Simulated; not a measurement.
## What a change of settings does to a run on MnIr

Structure from Materials Project entry mp-2728 (possibly hypothetical), not relaxed further.

First run: DFT, PBEsol, PAW with the program's default frozen-core files, scalar-relativistic.

Command: `dft run input.yaml --threads 1 --pin off --max-ram 3072MiB --backend cpu --events-out ev --progress --plain --runs-dir out` The run took 4 s on 1 thread of Intel(R) Xeon(R) Platinum 8375C CPU @ 2.90GHz (Ice Lake), on a shared host.

```yaml
crystal:
  lattice:
    - [2.662949, 0.0, 0.0]
    - [0.0, 2.662949, 0.0]
    - [0.0, 0.0, 3.664448]
  atoms:
    - { symbol: Mn, position: [0.5, 0.5, 0.5], spin: 4.0 }
    - { symbol: Ir, position: [0.0, 0.0, 0.0] }
magnetization:
  spin_polarized: true
kpoints:
  mp_grid: { grid: [4, 4, 3] }
scf:
  occupations: { method: fermi_dirac, width: 0.03 }
hamiltonian:
  xc: pbesol
  pseudopotentials: { kind: paw }
output:
  forces: true
  stress: true
  eigenvalues: true
  efg: { contact_densities: true }
```

Result: converged; pressure -9.85 GPa; moment 1.83 μB; 11 SCF iterations.

No spin–orbit coupling, which matters for the heavy atoms here.

The input is then changed:

```diff
@@ -13,4 +13,5 @@
 scf:
   occupations: { method: fermi_dirac, width: 0.03 }
+  mixing: { preconditioner: kerker_dos }
 hamiltonian:
   xc: pbesol
@@ -21,3 +22,9 @@
   eigenvalues: true
   efg: { contact_densities: true }
+  write_density: true
+  write_potential: true
+  elf: true
+  volumetric_format: npy
+basis:
+  ecutwfc: "550 eV"
```

What does the second run give?

It converged; energy at zero smearing -1.8 meV/atom from the first run; pressure -9.88 GPa; moment 1.83 μB; 13 SCF iterations.

The results part of its log:

```
SCF 1 converged in 13 iterations: F = -15668.230130 eV  dr2 = 1.07e-10
  greatest PAW one-centre occupation: 1.000 electrons in one spin orbital (limit 2), on the Mn atom at site 0 (counted from 0), in its partial waves of l = 1
SCF converged after 13 iterations
Magnetization: 1.8327 μB (16.9164 up, 15.0836 down)
Absolute magnetization: 2.0313 μB (∫|ρ↑−ρ↓|, with the PAW one-centre terms)
Spin contamination: 0.0678 ħ² per cell (⟨S²⟩ above its minimum at these occupations)
Per-site moments (μB) at R_I (Å): [(1.816698844965343, 1.0837603224497527), (0.003913963230443015, 1.0837603224497527)]
Free energy (F): -15668.230130 eV
Harris-Foulkes:  -15668.230130 eV  (|F-HF|=4.91e-11)
Internal energy: -15668.224798 eV  (E = F + TS)
E sigma→0 (E₀):  -15668.227464 eV
Entropy (-TS):   -0.005332 eV (-2.666 meV/atom)
Fermi energy:    21.997099 eV
--- Per-component energies (eV) ---
  E_band       = -271.268521
  E_kinetic    = 927.799077
  E_local      = -2735.234271  (includes V_loc(G=0)·N_el)
  E_nonlocal   = 316.713630
  E_hartree    = 1097.288096
  E_xc         = -380.410030
  E_vxc        = -446.181721  (∫ρ·V_xc dr)
  E_paw        = -10357.029775  (= ΣΔE_a)
  E_vpaw       = -528.941452  (= ΣTr[D̂ρ^β])
  E_aug_tail   = -0.000031  (compensation charges beyond the density's cutoff)
  E_ewald      = -4537.786430
  E_core_change = 0.434935  (= ΣΔE_core)
  E_smearing   = -0.005332  (= −TS)
  E_closure    = -0.000000  (closes the sum)
  Σ components = -15668.230130   (vs F -15668.230130, Δ=0.00e0)
--- Forces (eV/Å), atoms counted from 1 ---
  atom   1  Mn     0.00000000    -0.00000000    -0.00000000
  atom   2  Ir    -0.00000000     0.00000000     0.00000000
  max |Σ_I F_I| component: 4.97e-29 eV/Å
--- Stress (GPa, compression-positive) ---
      -12.110637      -0.000000       0.000000
       -0.000000     -12.110637      -0.000000
        0.000000      -0.000000      -5.425839
  P = ⅓ Tr σ = -9.8824 GPa (-98.824 kbar)
--- PAW observables at the nuclei: V_zz in 10²¹ V/m², potentials from the cell's mean, atoms counted from 1 ---
  atom   1  Mn V_zz =    -0.315930   η = 0.0000   by run symmetry: allowed
            electrostatic potential = -3043.710259 V   contact ρ = 87596.498112 e/Å³   contact ρ_s (e/Å³): all electrons -1.953754, valence +2.068880
  atom   2  Ir V_zz =    -2.403251   η = 0.0000   by run symmetry: allowed
            electrostatic potential = -15792.390107 V   contact ρ = 11152198.282552 e/Å³   contact ρ_s (e/Å³): all electrons -7.551423, valence -7.418690
--- Band table (eV; the first three rows and the last of 24) ---
  k-point 0 ↑: bands = ["-70.3427", "-57.9622", "-27.3435", "-27.0179", "-27.0179", "-26.6780", "-26.6293", "-26.6293", "12.2498", "15.6125", "15.8767", "19.4492", "19.4492", "19.9157", "21.1635", "21.3672", "23.0127", "23.3810", "23.3810", "24.7530", "33.8385", "34.5498"]
  k-point 1 ↑: bands = ["-70.3424", "-57.9625", "-27.2183", "-26.9822", "-26.9822", "-26.8229", "-26.6659", "-26.6659", "13.5118", "16.2269", "16.2723", "19.2611", "20.1346", "20.1346", "20.6055", "21.1414", "21.4332", "21.9815", "21.9815", "22.6866", "37.4294", "37.4294"]
  k-point 2 ↑: bands = ["-70.3282", "-57.9518", "-27.2463", "-27.2415", "-26.9745", "-26.7624", "-26.7480", "-26.6432", "13.8489", "16.4218", "17.1856", "18.5435", "20.0137", "20.1027", "20.3989", "20.6789", "21.5874", "21.6925", "22.8181", "29.4405", "29.4640", "33.6768"]
  k-point 11 ↓: bands = ["-70.2721", "-55.9243", "-27.4036", "-27.4036", "-27.0427", "-24.9273", "-24.9273", "-24.8609", "15.7536", "17.2748", "17.2748", "18.5770", "21.0241", "21.0241", "22.5363", "23.3648", "24.1857", "24.4327", "28.9397", "28.9397", "32.1889", "32.3455"]
```
